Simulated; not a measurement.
Ga$_{2}$Cu: a faulty run and its cure

Someone meant to compute Ga$_{2}$Cu with PBE, plane waves and PAW and wrote this input.

```yaml
crystal:
  lattice:
    - [2.83, 0.0, 0.0]
    - [0.0, 2.83, 0.0]
    - [0.0, 0.0, 5.839]
  atoms:
    - { symbol: Ga, position: [0.5, 0.5, 0.295] }
    - { symbol: Ga, position: [0.5, 0.5, 0.705] }
    - { symbol: Cu, position: [0.0, 0.0, 0.0] }
basis:
  ecutwfc: 420
kpoints:
  mp_grid: { grid: [14, 14, 8] }
hamiltonian:
  xc: pbe
  functional: pbe
scf:
  occupations: { method: gaussian, width: 0.1 }
output:
  forces: true
  stress: true
  eigenvalues: true
```

From the log:

```text
Error: YAML parse error: error: line 16 column 3: unknown field `functional`, expected one of xc, dispersion, noncollinear_xc, pseudopotentials, hubbard, deformation_potential_offset, integrals
  --> <input>:16:3
   |
14 | hamiltonian:
15 |   xc: pbe
16 |   functional: pbe
   |   ^ unknown field `functional`, expected one of xc, dispersion, noncollinear_xc, pseudopotentials, hubbard, deformation_potential_offset, integrals
17 | scf:
18 |   occupations: { method: gaussian, width: 0.1 }
   |
```

Task: Which fault does the input hold?
A. Two atoms' positions swapped
B. A key that the program doesn't know
C. An SCF threshold too tight for the iterations allowed
D. Lattice vectors converted from bohr twice
E. An atom listed twice

Result: B. The parser takes only the keys that it knows. The cure is the key removed, its setting being given under the right name.

The change to the input:

```diff
 hamiltonian:
-  functional: pbe
```

The mended run converges, with a pressure of 1.34 GPa, a largest force of 0.982 eV/Å, no gap.